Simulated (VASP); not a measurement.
**From an unnamed-code input to VASP: CdTe (strained database structure)**

Unnamed-code input

```yaml
crystal:
  lattice:
    - [2.201283196, -4.0125446526, 0.0]
    - [2.201283196, 4.0125446526, 0.0]
    - [0.0, 0.0, 7.5962126145]
  atoms:
    - { symbol: Cd, position: [0.8313406201, 0.1686593799, 1.0031541602] }
    - { symbol: Cd, position: [0.1686593799, 0.8313406201, 0.5031541602] }
    - { symbol: Te, position: [0.1574301329, 0.8425698671, 0.8718458398] }
    - { symbol: Te, position: [0.8425698671, 0.1574301329, 0.3718458398] }
kpoints:
  mp_grid: { grid: [6, 6, 4] }
  band_path:
    path:
      - [0.0, 0.0, 0.0]
      - [0.5, -0.5, 0.0]
      - [0.666613391, -0.333386609, 0.0]
      - [0.333386609, 0.333386609, 0.0]
      - [0.0, 0.0, -0.5]
      - [0.333386609, 0.333386609, -0.5]
      - [0.666613391, -0.333386609, -0.5]
      - [0.5, -0.5, -0.5]
      - [0.5, 0.0, 0.0]
    npoints: 1
hamiltonian:
  xc: pbe
scf:
  occupations: { method: fermi_dirac, width: 0.02 }
  n_extra_bands: 5
output:
  forces: true
  stress: true
  eigenvalues: true
```

**Question.** Translate this input to VASP.

**Answer.** 

INCAR

```
NBANDS = 26
LREAL = .FALSE.
LWAVE = .FALSE.
IBRION = -1
LASPH = .TRUE.
ISMEAR = -1
LCHARG = .FALSE.
NELM = 120
EDIFF = 1E-7
ISIF = 2
ENCUT = 520
GGA = PE
SIGMA = 0.02
PREC = Accurate
NSW = 0
```

KPOINTS

```
KPOINTS created by Atomic Simulation Environment
0
Gamma
6 6 4
0 0 0
```

KPOINTS_OPT

```
special points
9
Reciprocal
0.0000000000 0.0000000000 0.0000000000 1
0.5000000000 -0.5000000000 0.0000000000 1
0.6666133910 -0.3333866090 0.0000000000 1
0.3333866090 0.3333866090 0.0000000000 1
0.0000000000 0.0000000000 -0.5000000000 1
0.3333866090 0.3333866090 -0.5000000000 1
0.6666133910 -0.3333866090 -0.5000000000 1
0.5000000000 -0.5000000000 -0.5000000000 1
0.5000000000 0.0000000000 0.0000000000 1
```

POSCAR

```
Cd Te
 1.0000000000000000
     2.2012831959999999   -4.0125446525999999    0.0000000000000000
     2.2012831959999999    4.0125446525999999    0.0000000000000000
     0.0000000000000000    0.0000000000000000    7.5962126144999997
 Cd  Te
   2   2
Cartesian
  2.2012831960000003 -2.6590380668687530  7.6201722862785068
  2.2012831959999999  2.6590380668687530  3.8220659790285070
  2.2012831959999999  2.7491537770824359  6.6227263659089912
  2.2012831959999999 -2.7491537770824359  2.8246200586589918
```

VASP ran with the recommended PBE PAW datasets (36 valence electrons in the cell). Other inputs would serve too.

```tsv
	unnamed code	VASP
gap between bands v and c	0.66 eV	0.66 eV
least direct gap	0.66 eV	0.66 eV
pressure	3.2 GPa	3.3 GPa
```

Each program uses its own PAW datasets. VASP's cell holds 36 valence electrons and the unnamed code's 72. The unnamed code's stress includes a Pulay correction; VASP's doesn't.

Run time: the PBE single point behind this (4 atoms in its input) took 2.6 min (wall time) on one MPI rank of Intel Xeon Platinum 8488C. Launch command: `mpirun -np 1 vasp_std`. The host was shared, so the time is rough.
